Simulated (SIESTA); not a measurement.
Runs of SIESTA 5.4.2 on Fe. It takes space group Im-3m (No. 229, cubic). The conventional cell has a = 2.886 Å, b = 2.886 Å, c = 2.886 Å, α = 90.00°, β = 90.00°, γ = 90.00°. Around Fe (site symmetry m-3m) lie 8 Fe at 2.50 Å. 

| task | level | potentials or basis | energy shift | gap on the mesh (eV) | pressure (GPa) | moment (μB) |
| --- | --- | --- | --- | --- | --- | --- |
| band structure | LDA | PseudoDojo 0.4 standard (LDA files), DZP (energy shift 0.002 Ry) | 0.002 Ry | none | -25.0 | 2.28 |
| single point | PBEsol | PseudoDojo 0.4 standard (PBEsol files), DZP (energy shift 0.003 Ry; two zetas on semicore shells) | 0.003 Ry | none | -17.2 | 2.36 |
| band structure | PBE | SG15 1.2 (PBE files) or PseudoDojo by element, DZP (energy shift 0.002 Ry) | 0.002 Ry | none | -5.6 | 2.41 |
| band structure | PBE | PseudoDojo 0.4 standard (PBE files), DZP (energy shift 0.003 Ry; two zetas on semicore shells) | 0.003 Ry | none | -6.8 | 2.44 |
| band structure | PBE | PseudoDojo 0.4 standard (PBE files), TZDP (energy shift 0.002 Ry) | 0.002 Ry | none | -5.4 | 2.45 |
| band structure | PBE | PseudoDojo 0.4 standard (PBE files), DZ (energy shift 0.01 Ry) | 0.01 Ry | none | -28.5 | 2.66 |
| band structure | LDA | PseudoDojo 0.4 standard (LDA files), DZP (energy shift 0.003 Ry; two zetas on semicore shells) | 0.003 Ry | none | -25.7 | (a) |
| single point | PBE | PseudoDojo 0.4 standard (PBE files), DZP (energy shift 0.002 Ry) | 0.002 Ry | none | (b) | 2.44 |

Alike in all rows: spin collinear, ferromagnetic start; cell as given; k mesh 13 × 13 × 13; smearing fermi-dirac 0.05 eV; grid cutoff 800 Ry.

Fill in the values left out.

(a) 2.27; (b) -6.1.

Caveats: the basis of atomic orbitals isn't converged, which shifts pressures, moduli and gaps; semicore shells carry a single zeta, which can move pressures by several GPa and volumes by a few percent (some runs); short orbitals over semicore shells can move pressures by several GPa (some runs); so large a pressure means that the cell lies far from this level's equilibrium, or that cutoff or potentials fall short (some runs); the basis has no polarisation orbitals (some runs); the pressure on the cell as given is tens of GPa (some runs).

A k mesh can miss the band edges.

A gap of «none» marks a metal or a gap under the smearing width.

Not every run made on this cell is shown here.

Wall-clock times: LDA band structure (2 runs), 65 to 66 s each; PBE single point, 66 s; PBE band structure (4 runs), 13 s to 3.3 min each; PBEsol single point, 4.1 min. They ran on one thread of various AMD EPYC, Arm Neoverse and Intel Xeon processors. Launch command of the longest: `siesta Fe.fdf > Fe.out 2>&1`. This isn't a like-for-like benchmark. The hosts were shared with other jobs.
